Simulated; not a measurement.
(001) slab cut from the bulk of Al3Pt2, 15 Å of vacuum:

```
CELL_PARAMETERS angstrom
4.24175 0.00000 0.00000
-2.12088 3.67347 0.00000
0.00000 0.00000 27.00018
ATOMIC_POSITIONS crystal
Al 0.66667 0.33333 0.27778
Al 0.33333 0.66667 0.33470
Pt 0.66667 0.33333 0.37078
Al 0.00000 0.00000 0.40312
Pt 0.33333 0.66667 0.43546
Al 0.66667 0.33333 0.47154
Al 0.33333 0.66667 0.52846
Pt 0.66667 0.33333 0.56454
Al 0.00000 0.00000 0.59688
Pt 0.33333 0.66667 0.62922
Al 0.66667 0.33333 0.66530
Al 0.33333 0.66667 0.72222
```

These are results of DFT PBE, scalar-relativistic, plane waves, PAW, not measurements. Cutoff 420 eV; k points 9×9×1 on the computed 12-atom cell (Γ-centred); Gaussian smearing, width 0.10 eV; no spin polarisation. A dipole correction removes the field between periodic images along c.

This base run converges in 9 iterations with a largest force of 0.223 eV/Å and a work function of 4.76 eV on the top face.

Settings are then changed, some of them on purpose to poor values; changes count from the base run. The slab isn't stoichiometric, so no surface energy is given.

Question: What does each change do? cutoff 550 eV; at most 2 SCF iterations; no preconditioner, β = 0.7; no dipole correction, vacuum of 15 Å; k mesh 1×1×1.

Answer: 
```json
{"change": "cutoff 550 eV", "outcome": "converged", "SCF iterations": "9", "ΔE at zero smearing (meV/atom)": "-1.0", "Δφ top (eV)": "0.00", "largest force (eV/Å)": "0.223"}
{"change": "at most 2 SCF iterations", "outcome": "not converged", "SCF iterations": "2", "ΔE at zero smearing (meV/atom)": "", "Δφ top (eV)": "", "largest force (eV/Å)": ""}
{"change": "no preconditioner, β = 0.7", "outcome": "converged", "SCF iterations": "14", "ΔE at zero smearing (meV/atom)": "0.0", "Δφ top (eV)": "0.00", "largest force (eV/Å)": "0.223"}
{"change": "no dipole correction, vacuum of 15 Å", "outcome": "converged", "SCF iterations": "9", "ΔE at zero smearing (meV/atom)": "0.0", "Δφ top (eV)": "", "largest force (eV/Å)": "0.223"}
{"change": "k mesh 1×1×1", "outcome": "converged", "SCF iterations": "11", "ΔE at zero smearing (meV/atom)": "+1928.7", "Δφ top (eV)": "", "largest force (eV/Å)": "3.421"}
```

Settings at which electrons spill into the vacuum are left out.

Spin-orbit coupling is left out, which matters for the bands of heavy elements. Al3Pt2 comes from a database of computed cells and wasn't matched to a measured crystal.

Timing: 7 timed runs behind this (inputs of 5 to 12 atoms; 1 unconverged or failed) lasted 1.3 to 21 s of wall time each (median 11 s), on 2 threads of Intel Xeon Platinum 8581C (Emerald Rapids). For example: PBE single point (5 runs, 12 atoms), 1.3 to 14 s each; PBE cell relaxation (5 atoms), 21 s. Launch command: `dft run input.yaml --threads 2 --pin off --max-ram 5632MiB --backend cpu --events-out ev --progress --plain --runs-dir out`. The times give a sense of scale, and aren't a controlled comparison. The hosts were shared with other jobs. The program was a development build.
